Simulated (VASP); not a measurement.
Crystal: PbAu2.

```
Pb Au
1.0
     0.00000    3.96350    3.96350
     3.96350    0.00000    3.96350
     3.96350    3.96350    0.00000
Pb Au
2 4
Direct
  0.75000 0.75000 0.75000
  0.50000 0.50000 0.50000
  0.12500 0.62500 0.12500
  0.12500 0.12500 0.62500
  0.62500 0.12500 0.12500
  0.12500 0.12500 0.12500
```

```yaml
Program: VASP 6.6.1
Task: relaxation of cell and atoms
Functional: revPBE
Potentials_or_basis: VASP PAW PBE potentials, release 64 (Pb_d, Au)
Cutoff: 600 eV
k_mesh: 6 × 6 × 6
Occupations: fermi-dirac, width 0.05 eV
Spin: no spin polarisation
```

At the start: pressure 9.2 GPa; volume 20.75 Å³/atom.

**Question.** How do energy, volume and symmetry change on relaxing?

**Answer.** Over 17 steps the energy falls by 52.5 meV/atom and the volume is 22.77 Å³/atom (+9.7 %); space group Fd-3m (No. 227, to 0.05 Å).

Step by step:
```
step  energy change (eV)  largest force (eV/Å)  pressure (GPa)  volume (Å³)
   1              0.0000                0.0000            9.24       124.53
   2             -0.1427                0.0000           -4.72       147.37
   3             -0.3152                0.0000           -0.04       136.69
   4             -0.3152                0.0000            0.10       136.44
   5             -0.3152                0.0000            0.11       136.44
   6             -0.3152                0.0000            0.10       136.45
   7             -0.3152                0.0000            0.10       136.45
   8             -0.3152                0.0000            0.10       136.45
   9             -0.3152                0.0000            0.10       136.45
  10             -0.3152                0.0000            0.10       136.45
  11             -0.3152                0.0000            0.10       136.45
  12             -0.3152                0.0000            0.11       136.46
  13             -0.3152                0.0000            0.11       136.46
  14             -0.3152                0.0000            0.10       136.47
  15             -0.3152                0.0000            0.08       136.49
  16             -0.3152                0.0000            0.05       136.53
  17             -0.3153                0.0000            0.01       136.60
```

Final structure:
```yaml
crystal:
  lattice:
    - [0.00000, 4.08766, 4.08766]
    - [4.08766, 0.00000, 4.08766]
    - [4.08766, 4.08766, 0.00000]
  atoms:
    - { symbol: Pb, position: [0.75000, 0.75000, 0.75000] }
    - { symbol: Pb, position: [0.50000, 0.50000, 0.50000] }
    - { symbol: Au, position: [0.12500, 0.62500, 0.12500] }
    - { symbol: Au, position: [0.12500, 0.12500, 0.62500] }
    - { symbol: Au, position: [0.62500, 0.12500, 0.12500] }
    - { symbol: Au, position: [0.12500, 0.12500, 0.12500] }
```

Caveat: the PAW data sets were made with another functional, which shifts forces and pressure a little.

The revPBE cell relaxation behind this (6 atoms in its input) took 14 min (wall time) on one MPI rank of Intel Xeon Platinum 8259CL (Skylake/Cascade Lake). Launch command: `mpirun -np 1 vasp_std > vasp.out`. The host was shared with other jobs, which can slow a run.
